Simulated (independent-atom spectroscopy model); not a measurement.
Simulated microprobe data: single-scattering Monte Carlo (8000 tracks, Dirac elastic cross sections, Joy-Luo stopping), k-ratios against notional pure-element standards, absorption on the way out, no fluorescence or Coster-Kronig feeding. H to Be give no line.

Q: At 15 keV and take-off angle 40° a compound of density 6.568 g/cm³ gives the k-ratios Cu Kα 0.189, Hg Mα 0.431, S Kα 0.0820, Br Lα 0.168. It holds only these elements. What is its simplest formula?

A: The composition follows by iterating the matrix correction: CuHgSBr, with mass fractions Cu 16.9 %, Hg 53.3 %, S 8.5 %, Br 21.2 %. The matrix corrections, mass fraction over k-ratio, are Cu 0.89, Hg 1.24, S 1.04, Br 1.26; the escaping fractions of the generated X-rays are Cu 0.97, Hg 0.71, S 0.71, Br 0.58.

Run: 0.60 s of CPU time on 1 thread of Intel(R) Xeon(R) Processor @ 2.60GHz (shared host), peak memory 0.87 GiB. The time includes the standards where they had not yet been cached.
